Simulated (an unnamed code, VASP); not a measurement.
# Al35InN36 (In_Al) in two plane-wave programs

Aim: how closely do two programs agree when they are given the same cell, functional and k mesh? The cell is taken from a series of runs on this material, whose earlier steps may have relaxed, scaled, displaced or heated it; both programs get it as it stands.

Main program and level: unnamed code; plane waves, with VASP 6.6.1 beside it; r2SCAN.

## (1) Set-up

The cell holds 72 atoms: 35 Al, 36 N and 1 In. Cell: a = 9.320 Å, b = 9.320 Å, c = 9.956 Å, α = 90.0°, β = 90.0°, γ = 120.0°. It derives from AlN (AlN (P6_3mc)). Nearest the centre at fractional (0.444, 0.556, 0.500): In72 at 0.17 Å, N52 at 1.99 Å, N56 at 2.20 Å, N40 at 2.20 Å, N55 at 2.26 Å, Al21 at 3.07 Å, Al6 at 3.07 Å, Al17 at 3.08 Å. The cell carries charge −1.

As a file:

```
Al N In
1.0
     9.31957    0.00000    0.00000
    -4.65978    8.07098    0.00000
     0.00000    0.00000    9.95648
Al N In
35 36 1
Direct
  0.22177 0.11026 0.24927
  0.10732 0.21859 0.49791
  0.22304 0.11131 0.74814
  0.10953 0.21913 0.99801
  0.21745 0.44076 0.24011
  0.11563 0.55628 0.49965
  0.22052 0.44358 0.75489
  0.10939 0.55588 0.99852
  0.22196 0.77784 0.24798
  0.11132 0.88850 0.49825
  0.22260 0.77711 0.74814
  0.11110 0.88854 0.99838
  0.55495 0.10963 0.25187
  0.44510 0.22199 0.49909
  0.55614 0.11145 0.74903
  0.44439 0.21991 0.00164
  0.55543 0.44423 0.24759
  0.55853 0.44104 0.75724
  0.44497 0.55465 0.99357
  0.55899 0.78230 0.24006
  0.44356 0.88414 0.49970
  0.55598 0.77898 0.75477
  0.44387 0.89031 0.99844
  0.88929 0.11030 0.25035
  0.77746 0.22223 0.49831
  0.88863 0.11099 0.74753
  0.77793 0.22178 0.99989
  0.88999 0.44469 0.25186
  0.77770 0.55461 0.49904
  0.88830 0.44366 0.74901
  0.77980 0.55526 0.00164
  0.88941 0.77791 0.24923
  0.78120 0.89243 0.49787
  0.88846 0.77660 0.74811
  0.78056 0.89009 0.99792
  0.22164 0.11066 0.44014
  0.10938 0.21678 0.18554
  0.22278 0.11060 0.93841
  0.11183 0.22253 0.68975
  0.18924 0.42292 0.42278
  0.10955 0.55709 0.18668
  0.21739 0.44177 0.94479
  0.10964 0.55389 0.69232
  0.22069 0.77927 0.43738
  0.11109 0.88855 0.18854
  0.22180 0.77798 0.93831
  0.11133 0.88846 0.68901
  0.55379 0.11047 0.44170
  0.44365 0.21997 0.19072
  0.55631 0.11195 0.93956
  0.44526 0.22221 0.69041
  0.56085 0.43885 0.43590
  0.44422 0.55549 0.18709
  0.55873 0.44101 0.94678
  0.44716 0.55217 0.72669
  0.57695 0.81068 0.42265
  0.44264 0.89015 0.18659
  0.55790 0.78222 0.94470
  0.44591 0.89016 0.69240
  0.88865 0.11117 0.44065
  0.77800 0.22160 0.19079
  0.88847 0.11118 0.93746
  0.77790 0.22185 0.68946
  0.88925 0.44592 0.44170
  0.77968 0.55597 0.19078
  0.88782 0.44338 0.93952
  0.77738 0.55438 0.69036
  0.88916 0.77811 0.44012
  0.78294 0.89029 0.18547
  0.88908 0.77679 0.93837
  0.77714 0.88778 0.68972
  0.43445 0.56547 0.50503
```

## (2) the unnamed code: single point, r2SCAN

The unnamed code runs on its PAW soft_1 files.

With cell and atoms fixed, the geometry can't cause a difference; cores, projectors, grids and the points listed under the comparison can.

Input file input.yaml:

```yaml
crystal:
  checkpoint: "../qm1_M1.relax.run"
  host: checkpoint
total_charge: -1
basis:
  ecutwfc: 500
  xc_grid: 2
hamiltonian:
  xc: r2scan
  pseudopotentials: { kind: paw, paw: { folder: soft_1 } }
kpoints:
  mp_grid: { grid: [2, 2, 2], shift: [0.5, 0.5, 0.5] }
magnetization:
  spin_polarized: true
  initial_magnetization: 1
  spin_locking: { lock_magnetization: hard }
scf:
  occupations: { method: fermi_dirac, width: 0.01 }
  max_iter: 60
output:
  forces: true
  eigenvalues: true
  charged_corrections:
    epsilon: [4.49, 4.49, 4.72]
    static_epsilon: [8.15, 8.15, 9.65]
    defect_position: [0.444444, 0.555556, 0.499602]
  eigenstates: { localisation: true }
  populations: true
  efg: {}
  band_densities: [{ bands: [v1, v1] }, { bands: [c1, c1] }]
  write_density: true
  write_potential: true
  volumetric_format: npy
  elf: true
checkpoint:
  read: "../qm1_M1.relax.run"
  write: "../qm1_M1.point.run"
  compress: false
  write_wavefunctions: false
  write_every: 100000
```

Launch:

```console
$ dft run input.yaml --threads 4 --pin off --max-ram 7536MiB --backend cpu --events-out ev --progress --plain --runs-dir out
```

Numbers of over 12 decimals in the logs are rounded to 6 here.

What it wrote:

```text
Warning: This run holds its total moment fixed (magnetization.spin_locking.lock_magnetization: hard) and mixes its density by anderson or broyden (scf.mixing.algorithm, typed or taken by auto). Slabs with a fixed moment have converged under broyden above another state at the same moment, at the default mixing steps and at smaller ones, and under scf.lower_state_search: standard, light or off a state that such a mixer [...]
crystal.checkpoint: the structure is that of <dir>, a `relax` run, at its step 15: its result, under r2scan at a charge of -1 e; 72 atoms read, 0 with a starting moment; crystal.structure_sha256 for this input is
In: output.efg is read without spin–orbit coupling, which moves field gradients at and beside such atoms by some per cent and up to a factor of two; PAW files take it under magnetization.noncollinear and magnetization.spin_orbit
Engine: dft, aarch64-unknown-linux-gnu
Pseudopotentials: kind: paw
Pseudopotential: Al, paw, valence charge 3, recommended cutoff 500 eV (meta_gga), soft_1/Al.paw
Pseudopotential: N, paw, valence charge 5, recommended cutoff 500 eV (meta_gga), soft_1/N.paw
Pseudopotential: In, paw, valence charge 13, recommended cutoff 500 eV (meta_gga), soft_1/In.paw
Functional definition: r2SCAN
  parameter k0 = 0.174
  parameter k1 = 0.065
  parameter a1 = 4.9479
  exchange = r2scan_x(k0 = k0, k1 = k1, a1 = a1)
  correlation = r2scan_c
Crystal: 72 atoms, lattice volume = 748.907 Å³
Basis set: ecut = 500 eV, 18913 PW (Γ), exchange–correlation on 144×144×150 points (8 copies of the dense FFT grid, shifted against one another)
Bands: 222, of which v1, the nominal top of the filled ones, is band 150 counted from 1 (149 counted from 0)
Symmetry: 1 space group operations
Space group: P1 (ITA 1), of the structure as read, at distance tolerance 9.1e-5 Å
Magnetic group: BNS 1.1 (UNI 1), of the structure as read, at distance tolerance 9.1e-5 Å
k-points: 4 of 8 (time reversal used)
Non-local potential: Al, projectors of the file, l = 0: 2, l = 1: 2, l = 2: 1
Non-local potential: N, projectors of the file, l = 0: 2, l = 1: 2, l = 2: 1
Non-local potential: In, projectors of the file, l = 0: 2, l = 1: 2, l = 2: 2, l = 3: 1
PAW form: soft (Blöchl's): semilocal exchange-correlation on the pseudo side does not see the compensation charge
PAW frozen core: Al, regenerated for the run's functional (the file was generated under x = pbe(κ = 0.804, μ = 0.219515), c = pbe(β = 0.066725))
PAW frozen core: N, regenerated for the run's functional (the file was generated under x = pbe(κ = 0.804, μ = 0.219515), c = pbe(β = 0.066725))
PAW frozen core: In, regenerated for the run's functional (the file was generated under x = pbe(κ = 0.804, μ = 0.219515), c = pbe(β = 0.066725))
PAW one-centre angular grid: Al, 302 points (default); XC on 160 Gauss nodes
PAW one-centre angular grid: N, 302 points (default); XC on 160 Gauss nodes
PAW one-centre angular grid: In, 590 points (default); XC on 160 Gauss nodes
Initial density: read from a saved state, or passed on in memory by an earlier SCF of this step, an earlier step, the calling program or the single point that the run made first
Stability of the state it starts from, as read at its close in the collinear treatment: not read, because the mixer in use, unlike msr1, does not test its closes by its own steps (another_mixer); its run was given moments
Starting moments: Σ|m| = 1 μB on 72 of 72 sites; this step starts from the density that it was given
Initial wavefunctions: pseudopotential atomic-orbital guess — the wavefunctions supplied were not used: k-point sampling differs
Functional: x = r2scan, c = r2scan; τ floored in thin density (d = 2e-4 eV/Å³)
iter 1 solved again at ethr=4.90e-6 eV; its pass at ethr=3.10e-3 eV (dr2=1.46e-2 eV) is discarded
SCF iter   1: F=—  HF=-38480.996314 eV  |F-HF|=—  |Δ(HF+E_count)|=         —  Δρ=8.09e-4 (↑7.77e-4 ↓8.09e-4)  dr2=1.29e-2  dr2_τ=2.31e-4  dr2_m=2.17e-4  M=1.000 μB ∫|m|=1.132 μB  β_m=1.20  ethr=4.90e-6  ⟨swp⟩=10.4  Hψ=12897  notcnv=0
preconditioner: auto → Resta (q_TF=auto, 2.341 Å⁻¹)  ε∞=3.7  [insulator: Δε(μ)=1.162 eV  Ē_g=14.393 eV  σ=0.010 eV  W_gap=1.00  n_scr=162 (ndim 8)  ℏωp=23.5 eV  f_vac=0.000  D(μ)=0.00/eV (n_scr^D=0)  ε∞_Penn≈3.7]
spin=Collinear: Resta preconditioning applied to the charge; magnetization (m = ρ↑ − ρ↓) channel mixes plain (no charge-response kernel on spin).
[...]
k-point 2 ↑: bands = [... 146 lower, 6.8608, 7.0751, 7.1929, 11.3808, 12.6833, 12.9383, 13.1374, 13.2235, ... 68 higher]
  k-point 3 ↓: bands = [... 146 lower, 6.9511, 7.1815, 7.3420, 12.2464, 12.8825, 13.0901, 13.2151, 13.2583, ... 68 higher]
--- Löwdin populations: 72 sites ---
  site symbol       q [e]    m [muB]
     0     Al      1.8690     0.0004
     1     Al      1.8762     0.0024
     2      N      6.0740     0.0014
     3      N      6.0820     0.0055
     4     Al      1.8724     0.0011
     5     Al      1.8716     0.0019
     6      N      6.0742     0.0012
     7      N      6.0689     0.0009
     8     Al      1.8710     0.0054
     9     Al      1.9245     0.0622
    10      N      6.0651     0.1254
    11      N      6.0812     0.0014
    12     Al      1.8789     0.0019
    13     Al      1.8706     0.0013
    14      N      6.0816     0.0019
    15      N      6.0674     0.0188
    16     Al      1.8676     0.0020
    17     Al      1.8767     0.0060
    18      N      6.0723     0.0245
    19      N      6.0768     0.0040
    20     Al      1.8694    -0.0016
    21     Al      1.8724     0.0007
    22      N      6.0764     0.0012
    23      N      6.0731     0.0001
[...]
64     Al      1.8690     0.0004
    65     Al      1.8765     0.0024
    66      N      6.0739     0.0014
    67      N      6.0821     0.0056
    68     Al      1.8726     0.0011
    69     Al      1.8715     0.0019
    70      N      6.0743     0.0012
    71      N      6.0687     0.0009
  spilling = 0.008365 (of n_electrons = 299.000000)
--- Band densities, each state counted as filled ---
  window                                       electrons  max residual (eV)  cut levels
  bands: [v1, v1]                    1.000000 + 1.000000             2.1e-4           0
  bands: [c1, c1]                    1.000000 + 1.000000             1.4e-4           0
```

Elapsed: 2.9 min, on 4 threads of Arm Neoverse V2, shared host; peak memory 4.7 GiB.

## (3) VASP: single point, r2SCAN

The same cell, functional, mesh and smearing now go to VASP, with its own data sets.

Lines of VASP's logs that name or quote its potential files are left out.

Input file INCAR:

```
SYSTEM = Al35InN36
PREC = Accurate
ENCUT = 580
EDIFF = 1E-06
NELM = 200
ISMEAR = -1
SIGMA = 0.01
LREAL = Auto
ALGO = Normal
METAGGA = R2SCAN
LASPH = .TRUE.
NELECT = 299
NBANDS = 200
ISPIN = 2
MAGMOM = 0 0 0 0 0 0 -0 0 0 0 -0 0 0 0 0 0 0 0 0 0 0 -0 0 0 0 0 0 0 0 0 0 0 0 0 0 0 0 0 0 0.1 0 0 0.02 0.02 0 0 0 0 0 0 0 -0 -0 0.01 0.1 0.1 0 0 0.02 0.01 0 0 0 0 0 0 0 0 0 0 0 0.05
LORBIT = 11
LWAVE = .FALSE.
LCHARG = .FALSE.
ISIF = 2
ISYM = 0
NUPDOWN = 1
GGA_COMPAT = .FALSE.
LMIXTAU = .TRUE.
KPAR = 4
```

Input file POSCAR:

```
Al35InN36
1.0
    9.3195655359      0.0000000860      0.0000000000
   -4.6597828424      8.0709804634      0.0000000000
    0.0000000000      0.0000000000      9.9564777190
Al N In
35 36 1
Direct
    0.2217654914      0.1102582057      0.2492663730
    0.1073197399      0.2185909868      0.4979067579
    0.2230447327      0.1113053577      0.7481432002
    0.1095300426      0.2191309733      0.9980122057
    0.2174498994      0.4407634332      0.2401117828
    0.1156340752      0.5562757659      0.4996510239
    0.2205218020      0.4435809105      0.7548897507
    0.1093920152      0.5558837140      0.9985241059
    0.2219634201      0.7778422141      0.2479827906
    0.1113205904      0.8885047858      0.4982516295
    0.2226036533      0.7771122095      0.7481365636
    0.1111012269      0.8885351744      0.9983763376
    0.5549489475      0.1096280006      0.2518742146
    0.4451007431      0.2219887580      0.4990857659
    0.5561351554      0.1114534341      0.7490341893
    0.4443858724      0.2199107623      0.0016392381
    0.5554348327      0.4442280539      0.2475896527
    0.5585327150      0.4410359782      0.7572383401
    0.4449716929      0.5546534590      0.9935677102
    0.5589858435      0.7822984120      0.2400643474
    0.4435555449      0.8841434268      0.4997005237
    0.5559790909      0.7789842447      0.7547678988
    0.4438744410      0.8903093944      0.9984448241
    0.8892942729      0.1102974419      0.2503451820
    0.7774579297      0.2222271319      0.4983135361
    0.8886302368      0.1109860218      0.7475349331
    0.7779275230      0.2217848608      0.9998910817
    0.8899946690      0.4446887713      0.2518582851
    0.7776991778      0.5546072110      0.4990360422
    0.8882994973      0.4436614040      0.7490107609
    0.7798044959      0.5552589850      0.0016423766
    0.8894101627      0.7779110927      0.2492340780
    0.7812004595      0.8924287770      0.4978657895
    0.8884587644      0.7765970449      0.7481142665
    0.7805562067      0.8900917253      0.9979219771
    0.2216369342      0.1106641277      0.4401383741
    0.1093835388      0.2167791403      0.1855427213
    0.2227841651      0.1105969242      0.9384100319
    0.1118300445      0.2225346020      0.6897456766
    0.1892359237      0.4229217533      0.4227766875
    0.1095453958      0.5570898829      0.1866822170
    0.2173877204      0.4417733022      0.9447855352
    0.1096383132      0.5538865256      0.6923226598
    0.2206858048      0.7792664585      0.4373769612
    0.1110890724      0.8885528612      0.1885392444
    0.2217952116      0.7779847523      0.9383104456
    0.1113345987      0.8884602669      0.6890099839
    0.5537885826      0.1104734601      0.4416992084
    0.4436520006      0.2199673789      0.1907210275
    0.5563068795      0.1119532742      0.9395589217
    0.4452591209      0.2222082525      0.6904143075
    0.5608498198      0.4388477765      0.4358996238
    0.4442224367      0.5554892203      0.1870924333
    0.5587289113      0.4410051521      0.9467811999
    0.4471647352      0.5521670554      0.7266850351
    0.5769520103      0.8106820315      0.4226467456
    0.4426434911      0.8901471181      0.1865859686
    0.5578996659      0.7822175075      0.9447002883
    0.4459100137      0.8901620780      0.6924035595
    0.8886521867      0.1111710720      0.4406523588
    0.7780044547      0.2216000450      0.1907932302
    0.8884725234      0.1111826156      0.9374648395
    0.7779003590      0.2218451385      0.6894600959
    0.8892523627      0.4459176894      0.4417015537
    0.7796765935      0.5559679594      0.1907763264
    0.8878161819      0.4433807990      0.9395245293
    0.7773806656      0.5543842859      0.6903562831
    0.8891590497      0.7781054560      0.4401159299
    0.7829428436      0.8902936079      0.1854688531
    0.8890780062      0.7767851261      0.9383690323
    0.7771393713      0.8877785337      0.6897153044
    0.4344479445      0.5654656273      0.5050254620
```

Input file KPOINTS:

```
Points of the shifted mesh
8
Reciprocal
 0.2500000000  0.2500000000  0.2500000000 1
 0.2500000000  0.2500000000  0.7500000000 1
 0.2500000000  0.7500000000  0.2500000000 1
 0.2500000000  0.7500000000  0.7500000000 1
 0.7500000000  0.2500000000  0.2500000000 1
 0.7500000000  0.2500000000  0.7500000000 1
 0.7500000000  0.7500000000  0.2500000000 1
 0.7500000000  0.7500000000  0.7500000000 1
```

PAW data sets: Al, N and In_d (PBE family, release 64).

Launch:

```console
$ mpirun -np 8 vasp_std
```

What it wrote:

```text
[banner, memory and clock lines left out]
running    8 mpi-ranks, on    1 nodes
[...]
|                                                                             |
|           W    W    AA    RRRRR   N    N  II  N    N   GGGG   !!!           |
|           W    W   A  A   R    R  NN   N  II  NN   N  G    G  !!!           |
|           W    W  A    A  R    R  N N  N  II  N N  N  G       !!!           |
|           W WW W  AAAAAA  RRRRR   N  N N  II  N  N N  G  GGG   !            |
|           WW  WW  A    A  R   R   N   NN  II  N   NN  G    G                |
|           W    W  A    A  R    R  N    N  II  N    N   GGGG   !!!           |
|                                                                             |
|     For optimal performance we recommend to set                             |
|       NCORE = 2 up to number-of-cores-per-socket                            |
|     NCORE specifies how many cores store one orbital (NPAR=cpu/NCORE).      |
|     This setting can greatly improve the performance of VASP for DFT.       |
[...]
DAV:   5    -0.853715084617E+03   -0.38127E+00   -0.38055E+00  8008   0.508E+00BRMIX: very serious problems
 the old and the new charge density differ
 old charge density:   298.00000 new  299.00000
BRMIX: very serious problems
 the old and the new charge density differ
 old charge density:   298.00000 new  299.00000
BRMIX: very serious problems
 the old and the new charge density differ
 old charge density:   298.00000 new  299.00000
BRMIX: very serious problems
 the old and the new charge density differ
 old charge density:   298.00000 new  299.00000
    0.552E+01
DAV:   6    -0.720400310191E+03    0.13331E+03   -0.30778E+02  9072   0.404E+01    0.281E+01
DAV:   7    -0.693076338319E+03    0.27324E+02   -0.16297E+01  7560   0.114E+01    0.138E+01
DAV:   8    -0.710287550406E+03   -0.17211E+02   -0.45002E+00  7056   0.711E+00    0.809E+00
DAV:   9    -0.683414852583E+03    0.26873E+02   -0.59725E+00  6736   0.726E+00    0.348E+00
[...]
DAV:  22    -0.693106574686E+03   -0.42744E-05   -0.28383E-06  5336   0.491E-03    0.395E-03
DAV:  23    -0.693106577270E+03   -0.25840E-05   -0.22843E-06  4592   0.476E-03    0.257E-03
DAV:  24    -0.693106577617E+03   -0.34698E-06   -0.58126E-07  3856   0.319E-03
   1 F= -.69310658E+03 E0= -.69310658E+03  d E =-.145971E-12  mag=     1.0000
```

From OUTCAR (step 3):

```text
  FREE ENERGIE OF THE ION-ELECTRON SYSTEM (eV)
  ---------------------------------------------------
  free  energy   TOTEN  =      -693.1065776173 eV

  energy  without entropy=     -693.1065776173  energy(sigma->0) =     -693.10657762

 magnetization (x)
# of ion       s       p       d       tot
------------------------------------------
    1        0.000   0.000   0.000   0.000
    2        0.000   0.001   0.000   0.001
    3        0.000   0.000   0.000   0.000
    4        0.000   0.000   0.000   0.001
    5        0.000   0.002   0.000   0.002
    6       -0.000   0.004   0.000   0.004
    7       -0.001  -0.001   0.000  -0.002
    8        0.000   0.000   0.000   0.000
    9        0.000   0.000   0.000   0.001
   10        0.001   0.001   0.000   0.002
   11       -0.000  -0.000   0.000  -0.000
   12        0.000   0.000   0.000   0.000
   13        0.000   0.000   0.000   0.000
[...]
--------------------------------------------------
tot          0.188   0.357   0.012   0.556
```

The run ends at a pressure of 5.30 GPa, with forces up to 0.091 eV/Å.

## (4) Differences

Known differences besides the potentials themselves: VASP starts from the moments at which the unnamed code ended; VASP keeps PBE cores, the unnamed code makes them for the functional; the cutoff is 500 eV in the unnamed code and 580 eV in VASP (PREC = Accurate, projectors in real space); site moments are counted in spheres of each program's own size. Total energies have different zeros and are not compared.

The two programs side by side:

```
                             quantity  unnamed  VASP  difference
total moment, fixed by the input (μB)    1.00  1.00        0.00
                  moment on In72 (μB)    0.05  0.14       -0.09
                   moment on N55 (μB)    0.10  0.10        0.00
                   moment on N56 (μB)    0.10  0.10        0.00
                   moment on N40 (μB)    0.10  0.10        0.00
```

Forces on 7 of the 72 atoms, those with the largest forces and the largest differences (eV/Å; atoms numbered as in POSCAR):

```
atom         unnamed x, y, z            VASP x, y, z
 Al6  -0.059, -0.019, -0.044  -0.055, -0.015, -0.038
Al21   -0.011, 0.057, -0.041   -0.011, 0.050, -0.034
 N40     0.027, 0.067, 0.051     0.002, 0.046, 0.036
 N52    0.054, -0.032, 0.016    0.077, -0.046, 0.011
 N55    -0.061, 0.049, 0.017    -0.057, 0.047, 0.052
 N56   -0.043, -0.053, 0.053   -0.037, -0.021, 0.037
 N60    0.063, -0.044, 0.002    0.063, -0.044, 0.000
```

The forces differ by 5.5 meV/Å r.m.s., which is 19.7 % of the r.m.s. force of 0.028 eV/Å (both taken over all components). The cell carries a charge of -1 e against a uniform background, so its pressure also hangs on how the neutralising background is counted, and in a defect's cell a gap may be the spacing between its levels.

## (5) Results

| Quantity | Value |
| --- | --- |
| difference in moment on In72 (single point, r2SCAN) | -0.09 μB |

**Reading.** The difference in moment on In72 is -0.09 μB (single point, r2SCAN). How closely two codes agree says nothing of how well the functional describes the real material.

[Lines on the potential files, build, host, timing and source positions are cut from VASP's logs without a mark.]

[Logs are printed without paths, hosts, clocks, repeated set-up lines and the standing remarks that a program may print on its own settings, such as how far it seeks lower states.]

[Hosts, paths, dates, database ids (printed as entryN), source tags and the programs' standing remarks are cut or masked in the printed files.]

[VASP runs that did not converge can be left out without a line of their own.]
